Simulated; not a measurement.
**Cs₂TaCl₆: do energies and stresses tell the same story?**

Theory: DFT PBE, scalar-relativistic, plane waves, PAW.

Plane waves to 420 eV, a k mesh through Γ of 6×6×6 on the computed 9-atom cell and Gaussian smearing (0.10 eV); no spin polarisation.

Relaxed cell: Fm-3m, a = 10.634 Å, b = 10.634 Å, c = 10.634 Å, α = 90.00°, β = 90.00°, γ = 90.00°, 9 atoms in the primitive cell.

Energies at zero smearing and pressures from the stress tensor, at volumes with shape and atoms relaxed:
```json
{"V (Å³/atom)": "29.396", "E − E(first) (meV/atom)": "0.00", "P (GPa)": "1.664"}
{"V (Å³/atom)": "30.398", "E − E(first) (meV/atom)": "-8.35", "P (GPa)": "1.114"}
{"V (Å³/atom)": "31.400", "E − E(first) (meV/atom)": "-13.64", "P (GPa)": "0.673"}
{"V (Å³/atom)": "32.402", "E − E(first) (meV/atom)": "-16.47", "P (GPa)": "0.317"}
{"V (Å³/atom)": "33.405", "E − E(first) (meV/atom)": "-17.32", "P (GPa)": "0.027"}
{"V (Å³/atom)": "34.407", "E − E(first) (meV/atom)": "-16.56", "P (GPa)": "-0.199"}
{"V (Å³/atom)": "35.409", "E − E(first) (meV/atom)": "-14.50", "P (GPa)": "-0.387"}
{"V (Å³/atom)": "36.745", "E − E(first) (meV/atom)": "-10.17", "P (GPa)": "-0.575"}
```

Question: Check P = −dE/dV between neighbouring volumes, and get the bulk modulus from the pressures alone.

Answer: With 1 eV/Å³ = 160.2 GPa:
```
middle V (Å³/atom)  −ΔE/ΔV (GPa) mean P (GPa)
            29.897         1.336         1.389
            30.899         0.846         0.893
            31.901         0.452         0.495
            32.904         0.135         0.172
            33.906        -0.121        -0.086
            34.908        -0.328        -0.293
            36.077        -0.519        -0.481
```

The two differ by 0.053 GPa at most. The mean of two end pressures misses the average over a step by about ΔV² P″/12, up to 0.010 GPa here; with that taken off 0.044 GPa remains. The stress is the derivative of the free energy, not of the energy at zero smearing, and with free energies 0.02 GPa remains. Around V = 33.405 Å³/atom, the two neighbours give B = −V ΔP/ΔV = 33.405 × 0.515 / 2.004 = 8.6 GPa, against B0 = 8.6 GPa from the Birch–Murnaghan fit of the energies.

Spin–orbit coupling is left out, which can shift energies with elements as heavy as these. Spin polarisation was left out, and a magnetic state may lie lower.

Cost: 9 runs of about 11 core-minutes in all, on Arm Neoverse V1 (shared hosts).